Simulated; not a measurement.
Ni3Ge:

```
Ge Ni
1.0
     3.53033    0.00000    0.00000
     0.00000    3.53033    0.00000
     0.00000    0.00000    3.53033
Ge Ni
1 3
Direct
  0.00000 0.00000 0.00000
  0.50000 0.50000 0.00000
  0.00000 0.50000 0.50000
  0.50000 0.00000 0.50000
```

The cell comes from a database or a generator and needn't be the stable form of this composition.

Alike in all runs: program unnamed; functional PBE; potentials or basis built-in PAW; cutoff 420 eV (not typed: the program's choice for these potentials); k mesh 6 × 6 × 6; occupations fermi-dirac, width 0.05 eV.

The same cell was started in several ways:

```tsv
start	free energy over the lowest (meV/atom)	net moment (μB)	site or absolute moments (μB)	gap
collinear spin, ferromagnetic start of up to 1.27 μB; fixed moment 3.8	515.7	3.80	Ge +0.24; Ni +1.10	-
collinear spin, ferromagnetic start of up to 1 μB; fixed moment 3	299.0	3.00	Ge +0.14; Ni +0.91	-
collinear spin, ferromagnetic start of up to 0.27 μB; fixed moment 0.8	26.1	0.80	Ge +0.00; Ni +0.28	-
collinear spin, ferromagnetic start of up to 2 μB; fixed moment 6	1622.4	6.00	Ge +0.48; Ni +1.60	-
collinear spin, ferromagnetic start of up to 0.5 μB; fixed moment 1.5	70.4	1.50	Ge +0.02; Ni +0.51	-
collinear spin, ferromagnetic start of up to 1.5 μB; fixed moment 4.5	780.0	4.50	Ge +0.34; Ni +1.26	-
collinear spin, ferromagnetic start of up to 0.73 μB; fixed moment 2.2	155.8	2.20	Ge +0.06; Ni +0.71	-
collinear spin, program default start; fixed moment 0	0.0	0.00	-	-
```

All polarised runs hold their moment fixed, so the table maps the energy against it. A still lower state may exist.

Caveats: the total moment is fixed, so each spin has its own Fermi level.

Run times: 8 timed runs behind this (PBE single point; inputs of 4 atoms) needed 1.6 to 4.8 s of wall time each (median 3.1 s), on 2 threads of Arm Neoverse V1. Launch command: `dft run input.yaml --threads 2 --pin off --max-ram 5632MiB --backend cpu --events-out ev --progress --plain --runs-dir out`. The hosts were shared, and the program was a development build.
